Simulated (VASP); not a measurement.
SnS2 (Berndtite-2T):

```
CELL_PARAMETERS angstrom
3.63900 0.00000 0.00000
-1.81950 3.15147 0.00000
0.00000 0.00000 5.86800
ATOMIC_POSITIONS crystal
Sn 0.00000 0.00000 0.00000
S 0.66667 0.33333 0.75000
S 0.33333 0.66667 0.25000
```

| Item | Value |
| --- | --- |
| Program | VASP 6.6.1 |
| Task | relaxation of cell and atoms |
| Functional | BLYP |
| Dispersion | D3 |
| Potentials or basis | VASP PAW PBE potentials, release 64 (Sn_d, S_h) |
| Cutoff | 980 eV |
| k mesh | 8 × 8 × 5 |
| Occupations | fermi-dirac, width 0.1 eV |
| Spin | no spin polarisation |

At the start: pressure 6.2 GPa; volume 22.43 Å³/atom.

Task: Where does the relaxation end?

Result: Over 12 steps the energy falls by 34.5 meV/atom and the volume is 24.07 Å³/atom (+7.3 %); space group P-3m1 (No. 164, to 0.05 Å).

The path:
| step | energy change (eV) | largest force (eV/Å) | pressure (GPa) | volume (Å³) |
| --- | --- | --- | --- | --- |
| 1 | 0.0000 | 0.5813 | 6.22 | 67.30 |
| 2 | -0.0414 | 0.6178 | -3.64 | 76.13 |
| 3 | -0.0974 | 0.1604 | -0.04 | 72.06 |
| 4 | -0.0974 | 0.1476 | 0.08 | 71.96 |
| 5 | -0.1027 | 0.0361 | 0.07 | 72.15 |
| 6 | -0.1034 | 0.0288 | 0.06 | 72.25 |
| 7 | -0.1034 | 0.0246 | 0.07 | 72.25 |
| 8 | -0.1034 | 0.0211 | 0.06 | 72.24 |
| 9 | -0.1035 | 0.0031 | -0.07 | 72.34 |
| 10 | -0.1035 | 0.0069 | -0.05 | 72.32 |
| 11 | -0.1035 | 0.0061 | -0.02 | 72.29 |
| 12 | -0.1036 | 0.0035 | -0.03 | 72.20 |

Final structure:
```yaml
crystal:
  lattice:
    - [3.76340, 0.00000, 0.00000]
    - [-1.88170, 3.25920, 0.00000]
    - [0.00000, 0.00000, 5.88639]
  atoms:
    - { symbol: Sn, position: [0.00000, 0.00000, 0.00000] }
    - { symbol: S, position: [0.66667, 0.33333, 0.74828] }
    - { symbol: S, position: [0.33333, 0.66667, 0.25172] }
```

Caveat: the PAW data sets were made with another functional, which shifts forces and pressure a little.

The BLYP+D3 cell relaxation behind this (3 atoms in its input) took 14 min on one MPI rank of Intel Xeon Platinum 8488C (Sapphire Rapids). The host was shared, so the time is rough.
